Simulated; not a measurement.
SiS2 (started from an entry of an open crystallographic database) at its r2SCAN geometry, run in a PAW code at 4 levels of theory. Spin-unpolarised throughout; all numbers are computed.

The LDA input:
```yaml
crystal:
  lattice:
    - [-2.7785411109, 2.7785411109, 4.3452984704]
    - [2.7785411109, -2.7785411109, 4.3452984704]
    - [2.7785411109, 2.7785411109, -4.3452984704]
  atoms:
    - { symbol: Si, position: [0.0, 0.0, 0.0] }
    - { symbol: Si, position: [0.75, 0.25, 0.5] }
    - { symbol: S, position: [0.375, 0.3425099041, 0.4675099041] }
    - { symbol: S, position: [0.6574900959, 0.125, 0.0324900959] }
    - { symbol: S, position: [0.875, 0.9074900959, 0.5324900959] }
    - { symbol: S, position: [0.0925099041, 0.625, 0.9675099041] }
kpoints:
  mp_grid: { grid: [6, 6, 6] }
  band_path:
    path:
      - [0.0, 0.0, 0.0]
      - [0.0, 0.0, 0.5]
      - [0.25, 0.25, 0.25]
      - [0.0, 0.5, 0.0]
      - [0.5, 0.5, -0.5]
      - [0.3522196612, 0.6477803388, -0.3522196612]
      - [-0.3522196612, 0.3522196612, 0.3522196612]
      - [-0.2044393224, 0.2044393224, 0.5]
      - [0.5, 0.5, -0.2044393224]
      - [0.338542, -0.338542, 0.338542]
      - [0.381775729, 0.618224271, -0.381775729]
    npoints: 1
hamiltonian:
  xc: lda
scf:
  occupations: { method: fixed }
  n_extra_bands: 5
output:
  forces: true
  stress: true
  eigenvalues: true
  write_density: true
  write_potential: true
  elf: true
  volumetric_format: npy
```

Main results, then, where recorded, the levels near the gap in eV from the Fermi energy (columns number the bands from 0), one row a point of the path (Γ, X, P, N, M, S, S₀, R, G, S₀–Γ (0.04), M–S (0.80)):
```
Crystal: 6 atoms, lattice volume = 134.188 Å³
Symmetry: 8 space group operations
Space group: I-42d (ITA 122)
```
```
Basis set: ecut = 420 eV, 2647 PW (Γ)
k-points: 30 of 216 (time reversal used)
SCF converged after 6 iterations
Free energy (F): -4699.204887 eV
Fermi energy:    3.339008 eV
--- Forces (eV/Å), atoms counted from 1 ---
  atom   1  Si      0.00000      0.00000      0.00000
  atom   2  Si      0.00000      0.00000      0.00000
  atom   3  S       0.02492      0.00000      0.00000
  atom   4  S       0.00000    -0.02492      0.00000
  atom   5  S     -0.02492      0.00000      0.00000
  atom   6  S       0.00000      0.02492      0.00000
--- Stress (GPa, compression-positive) ---
       -1.723352       0.000000       0.000000
        0.000000      -1.723352       0.000000
        0.000000       0.000000      -2.096824
  P = ⅓ Tr σ = -1.8478 GPa (-18.478 kbar)
```
```tsv
band_11	band_12	band_13	band_14	band_15	band_16	band_17	band_18
-1.372	-1.372	-0.508	-0.508	-0.155	2.995	3.936	4.215
-1.835	-0.756	-0.756	-0.226	-0.226	3.639	3.639	4.541
-1.913	-0.574	-0.574	-0.502	-0.502	3.741	3.741	4.382
-2.199	-1.039	-0.971	-0.319	-0.238	3.609	4.302	4.446
-1.934	-1.869	-1.869	-0.178	-0.178	3.358	3.358	3.491
-1.774	-1.638	-0.777	-0.533	-0.003	3.168	3.736	3.875
-1.774	-1.638	-0.777	-0.533	-0.003	3.168	3.736	3.875
-1.949	-0.912	-0.912	-0.228	-0.228	3.599	3.599	4.630
-1.949	-0.912	-0.912	-0.228	-0.228	3.599	3.599	4.630
-1.811	-1.587	-0.693	-0.588	0.001	3.213	3.767	3.926
-1.731	-1.723	-0.990	-0.421	-0.034	3.108	3.666	3.743
```

LDA gives an indirect gap of 2.99 eV, from S₀–Γ (0.04 of the way from S₀) to Γ; the least direct gap is 3.14 eV at M–S (0.80 of the way from M).

Problem. In the first input these blocks are replaced (the band path and keys that only write files left aside):
```yaml
kpoints:
  mp_grid: { grid: [4, 4, 4] }
hamiltonian:
  xc: hse06
```
What comes out?

Solution.
```
Basis set: ecut = 420 eV, 2647 PW (Γ)
k-points: 13 of 64 (time reversal used)
Exchange kernel: α = 0.2500, screened, ω = 0.2079 Å⁻¹, Wigner–Seitz truncation, v(0) = 1046.3652 eV·Å³, q-mesh 4×4×4
hybrid outer 1: dexx = +1.255e-2 eV, tail = 9.78e-6 eV
hybrid outer 2: dexx = +3.027e-7 eV, tail = 2.66e-9 eV, Δε = 7.14e-4 eV, ΔF = 2.78e-4 eV/Å
hybrid SCF converged: 2 outer / 10 inner (+2 warm-up)
Free energy (F): -4886.900870 eV
Fermi energy:    2.673997 eV
--- Forces (eV/Å), atoms counted from 1 ---
  atom   1  Si      0.00000      0.00000      0.00000
  atom   2  Si      0.00000      0.00000      0.00000
  atom   3  S     -0.07723      0.00000      0.00000
  atom   4  S       0.00000      0.07723      0.00000
  atom   5  S       0.07723      0.00000      0.00000
  atom   6  S       0.00000    -0.07723      0.00000
--- Stress (GPa, compression-positive) ---
       -0.132878       0.000000       0.000000
        0.000000      -0.132878       0.000000
        0.000000       0.000000      -0.008815
  P = ⅓ Tr σ = -0.0915 GPa (-0.915 kbar)
```
```tsv
band_11	band_12	band_13	band_14	band_15	band_16	band_17	band_18
-1.294	-1.294	-0.349	-0.349	0.000	4.333	5.537	5.700
-1.772	-0.637	-0.637	-0.107	-0.107	5.082	5.082	6.007
-1.846	-0.454	-0.454	-0.381	-0.381	5.176	5.176	5.830
-2.136	-0.929	-0.868	-0.178	-0.104	5.034	5.793	5.879
-1.858	-1.844	-1.844	-0.060	-0.060	4.791	4.791	4.858
-1.697	-1.588	-0.648	-0.422	0.124	4.571	5.124	5.347
-1.697	-1.588	-0.648	-0.422	0.124	4.571	5.124	5.347
-1.894	-0.790	-0.790	-0.105	-0.105	5.030	5.030	6.084
-1.894	-0.790	-0.790	-0.105	-0.105	5.030	5.030	6.084
-1.734	-1.530	-0.562	-0.479	0.129	4.618	5.160	5.402
-1.694	-1.649	-0.867	-0.307	0.091	4.507	5.046	5.204
```
With HSE06 the valence top lies at S₀–Γ (0.04 of the way from S₀) and the conduction bottom at Γ, 4.20 eV higher; the smallest vertical gap, at Γ, is 4.33 eV. The mean stress, -0.1 GPa, is small, and the program warns that its thresholds are loose for a hybrid's stress.

DDH-PBE0. Against the first input these blocks differ (the band path and keys that only write files left aside):
```yaml
crystal:
  host: atoms
kpoints:
  mp_grid: { grid: [4, 4, 4] }
hamiltonian:
  xc:
    exchange: pbe
    correlation: pbe
    exx: { coeff: inverse_dielectric }
```

```
ε∞ on k-mesh 4×4×4 of a primitive cell: xx 5.1188, yy 5.1188, zz 5.2848; 3/Tr ε∞, of that cell with its empty space = 0.19326977155264632
Basis set: ecut = 420 eV, 2647 PW (Γ)
k-points: 13 of 64 (time reversal used)
Exchange kernel: α = 0.1933, full range, Wigner–Seitz truncation, v(0) = 14536.0210 eV·Å³, q-mesh 4×4×4
hybrid outer 1: dexx = +9.411e-3 eV, tail = 5.99e-6 eV
hybrid outer 2: dexx = +2.530e-7 eV, tail = 1.76e-9 eV, Δε = 6.27e-4 eV, ΔF = 2.53e-4 eV/Å
hybrid SCF converged: 2 outer / 10 inner (+2 warm-up)
Free energy (F): -4887.015717 eV
Fermi energy:    2.544736 eV
--- Forces (eV/Å), atoms counted from 1 ---
  atom   1  Si      0.00000      0.00000      0.00000
  atom   2  Si      0.00000      0.00000      0.00000
  atom   3  S     -0.02225      0.00000      0.00000
  atom   4  S       0.00000      0.02225      0.00000
  atom   5  S       0.02225      0.00000      0.00000
  atom   6  S       0.00000    -0.02225      0.00000
--- Stress (GPa, compression-positive) ---
        0.237600       0.000000       0.000000
        0.000000       0.237600       0.000000
        0.000000       0.000000       0.248176
  P = ⅓ Tr σ = 0.2411 GPa (2.411 kbar)
```
```tsv
band_11	band_12	band_13	band_14	band_15	band_16	band_17	band_18
-1.288	-1.288	-0.352	-0.352	0.000	4.658	5.807	6.004
-1.763	-0.636	-0.636	-0.103	-0.103	5.379	5.379	6.311
-1.839	-0.452	-0.452	-0.379	-0.379	5.473	5.473	6.134
-2.129	-0.926	-0.865	-0.182	-0.104	5.336	6.083	6.181
-1.854	-1.833	-1.833	-0.058	-0.058	5.094	5.094	5.175
-1.689	-1.580	-0.649	-0.421	0.127	4.875	5.434	5.641
-1.689	-1.580	-0.649	-0.421	0.127	4.875	5.434	5.641
-1.883	-0.790	-0.790	-0.102	-0.102	5.330	5.330	6.387
-1.883	-0.790	-0.790	-0.102	-0.102	5.330	5.330	6.387
-1.725	-1.522	-0.562	-0.478	0.132	4.922	5.469	5.694
-1.684	-1.640	-0.868	-0.305	0.094	4.812	5.358	5.501
```

With DDH-PBE0 the valence top lies at S₀–Γ (0.04 of the way from S₀) and the conduction bottom at Γ, 4.53 eV higher; the smallest vertical gap, at Γ, is 4.66 eV. The mean stress, +0.2 GPa, is small, and the program warns that its thresholds are loose for a hybrid's stress.

Problem. Another run on the same cell gave
```
Basis set: ecut = 420 eV, 2647 PW (Γ)
k-points: 13 of 64 (time reversal used)
hybrid outer 1: dexx = +1.967e-2 eV, tail = 1.82e-5 eV
hybrid outer 2: dexx = +1.656e-6 eV, tail = 4.21e-9 eV, Δε = 1.02e-3 eV, ΔF = 1.13e-3 eV/Å
hybrid SCF converged: 2 outer / 12 inner (+2 warm-up)
Free energy (F): -4888.039486 eV
Fermi energy:    2.296632 eV
--- Forces (eV/Å), atoms counted from 1 ---
  atom   1  Si      0.00000      0.00000      0.00000
  atom   2  Si      0.00000      0.00000      0.00000
  atom   3  S     -0.08752      0.00000      0.00000
  atom   4  S       0.00000      0.08752      0.00000
  atom   5  S       0.08752      0.00000      0.00000
  atom   6  S       0.00000    -0.08752      0.00000
--- Stress (GPa, compression-positive) ---
       -0.285348       0.000000       0.000000
        0.000000      -0.285348       0.000000
        0.000000       0.000000      -0.139517
  P = ⅓ Tr σ = -0.2367 GPa (-2.367 kbar)
```
```tsv
band_11	band_12	band_13	band_14	band_15	band_16	band_17	band_18
-1.318	-1.318	-0.354	-0.354	0.000	5.052	6.251	6.434
-1.792	-0.651	-0.651	-0.115	-0.115	5.810	5.810	6.739
-1.865	-0.465	-0.465	-0.395	-0.395	5.907	5.907	6.564
-2.164	-0.946	-0.888	-0.191	-0.110	5.766	6.533	6.619
-1.880	-1.873	-1.873	-0.070	-0.070	5.520	5.520	5.581
-1.713	-1.617	-0.660	-0.439	0.120	5.292	5.850	6.085
-1.713	-1.617	-0.660	-0.439	0.120	5.292	5.850	6.085
-1.915	-0.804	-0.804	-0.113	-0.113	5.760	5.760	6.823
-1.915	-0.804	-0.804	-0.113	-0.113	5.760	5.760	6.823
-1.750	-1.558	-0.572	-0.497	0.126	5.340	5.887	6.140
-1.724	-1.663	-0.882	-0.321	0.086	5.227	5.771	5.940
```
Which level of theory and mesh gave it?

Solution. It is PBE0, judged by the exchange loop and the size of the gap (a near hybrid could fit too), on 4×4×4; the blocks that differ from the first input, but for the band path:
```yaml
kpoints:
  mp_grid: { grid: [4, 4, 4] }
hamiltonian:
  xc: pbe0
```
The PBE0 gap is indirect, 4.93 eV (S₀–Γ (0.04 of the way from S₀) to Γ), below the direct gap of 5.05 eV at Γ. The mean stress, -0.2 GPa, is small, and the program warns that its thresholds are loose for a hybrid's stress.

The hybrids run on coarser meshes, which limits their stresses and small splittings of levels.

Totals of different functionals can't be compared.

The meshes of the hybrids are coarse, so their gaps aren't converged to the digits shown.

Run times: 8 timed runs behind this (inputs of 6 atoms) took 5.6 s to 3.6 min of wall time each (median 70 s), on 2 threads of AMD EPYC 7R13 (Zen 3), plus one NVIDIA H100 GPU for 3 of the runs. For example: LDA single point, 5.6 s on 2 threads; PBE band structure, 9.7 s on 2 threads; PBE relaxation, 22 s on 2 threads; r2SCAN relaxation, 41 s on 2 threads; HSE06 single point, 1.7 min on one NVIDIA H100 GPU, with 2 threads; PBE0 single point, 2.3 min on one NVIDIA H100 GPU, with 2 threads. This isn't a like-for-like benchmark. The machines were shared, and the program was a development build.
